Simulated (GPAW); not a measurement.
The system is InAg3.

```
In Ag
1.0
     4.14400    0.00000    0.00000
     0.00000    4.14400    0.00000
     0.00000    0.00000    4.14400
In Ag
1 3
Direct
  0.00000 0.00000 0.00000
  0.50000 0.50000 0.00000
  0.50000 0.00000 0.50000
  0.00000 0.50000 0.50000
```

Base run:

| Quantity | Value |
| --- | --- |
| Program | GPAW 26.7.0 |
| Functional | PBEsol |
| Potentials or basis | PAW data sets generated in the run's folder for this functional |
| Cutoff | 600 eV |
| Basis | pw |
| k mesh | 5 × 5 × 5 |
| Occupations | fermi-dirac, width 0.05 eV |
| Spin | no spin polarisation |

Its results: pressure -0.7 GPa.

The run is repeated on the same cell with these changes: functional from PBEsol to LDA; potentials or basis from PAW data sets generated in the run's folder for this functional to the program's PAW data sets (release 1.2.1) made for this functional. What comes out?

Pressure -4.8 GPa.

Not every run made on this cell is shown here.

Wall time of the runs with 4 atoms in the input: LDA band structure, 2.7 min; PBEsol band structure, 2.8 min. They ran on one thread of Arm Neoverse V2. Each time covers all that its run computed. The hosts were shared with other jobs, which can slow a run.
